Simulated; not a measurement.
# Ca2ZnN2 (I4/mmm): the band gap by level of theory

All numbers come from a PAW code. Calculated for a static, non-magnetic cell.

The cell is Ca2ZnN2 (started from an entry of an open crystallographic database); cell and atoms were relaxed with r2SCAN. Space group I4/mmm (No. 139), tetragonal; conventional cell a = 3.571 Å, c = 12.505 Å, 15.95 Å³ an atom. Ca has 5 N at 2.39–2.53 Å; Zn has 2 N at 1.82 Å; N has 1 Zn at 1.82 Å and 5 Ca at 2.39–2.53 Å.

```cif
data_structure
_symmetry_space_group_name_H-M 'P 1'
_symmetry_Int_Tables_number 1
_cell_length_a 6.7432
_cell_length_b 6.7432
_cell_length_c 6.7432
_cell_angle_alpha 149.289
_cell_angle_beta 149.289
_cell_angle_gamma 43.986
_cell_volume 79.74
loop_
_atom_site_label
_atom_site_type_symbol
_atom_site_fract_x
_atom_site_fract_y
_atom_site_fract_z
_atom_site_occupancy
Ca1 Ca 0.33690 0.33690 0.00000 1
Ca2 Ca 0.66310 0.66310 0.00000 1
Zn1 Zn 0.00000 0.00000 0.00000 1
N1 N 0.14554 0.14554 0.00000 1
N2 N 0.85446 0.85446 0.00000 1
```

Relaxed lattice by functional, symmetry kept:
```tsv
functional	k mesh	a (Å)	c (Å)	volume (Å³/atom)
PBE	10×10×10	3.595	12.587	16.26
r2SCAN	10×10×10	3.571	12.505	15.95
PBEsol	10×10×10	3.545	12.432	15.62
LDA	10×10×10	3.500	12.293	15.06
```

On this one geometry the levels give:

| level | k mesh | gap (eV) | kind | edges | least direct gap (eV) |
| --- | --- | --- | --- | --- | --- |
| LDA | 10×10×10 | 0.71 | indirect | M → (0.253, -0.255, 0.255) | 1.02 |
| r2SCAN | 10×10×10 | 1.01 | indirect | M → (0.253, -0.255, 0.255) | 1.36 |
| HSE06 | 6×6×6 | 1.65 | indirect | M → (0.253, -0.255, 0.255) | 1.97 |
| DDH-PBE0 | 6×6×6 | 1.76 | indirect | M → (0.253, -0.255, 0.255) | 2.07 |
| PBE0 | 6×6×6 | 2.35 | indirect | M → (0.253, -0.255, 0.255) | 2.66 |

Wave cutoffs: 420 eV, 500 eV (r2SCAN).
Points off the special ones are mesh points or PBE's searched band edges, reused at the other levels. PBE's own run along the path (0.76 eV) came before the search for the edges and missed one, so it isn't listed. Set aside, since their points miss a band edge that the other levels read or their mesh is too coarse: LC-ωPBE.

HSE06 gives an indirect gap of 1.65 eV, from M to k = (0.253, -0.255, 0.255); the least direct gap is 1.97 eV at Γ.

Among these functionals the gap stays indirect.

Coordinates of k points refer to the reciprocal vectors of the primitive cell of the runs.

Timing: 11 timed runs behind this (inputs of 5 atoms) needed 8.5 s to 3 min of wall time each (median 39 s), on 2 threads of AMD EPYC 7R13 (Zen 3), plus one NVIDIA H100 GPU for 3 of the runs. For example: LDA single point, 8.5 s on 2 threads; r2SCAN single point, 20 s on 2 threads; PBE relaxation, 31 s on 2 threads; PBEsol relaxation, 39 s on 2 threads; r2SCAN relaxation, 66 s on 2 threads; HSE06 single point, 2.1 min on one NVIDIA H100 GPU, with 2 threads. Launch command of the longest: `dft run input.yaml --threads 2 --pin off --max-ram 29491MiB --backend cpu --events-out ev --progress --plain --runs-dir out`. Each time covers all that its run computed. The hosts were shared with other jobs. The program was a development build.
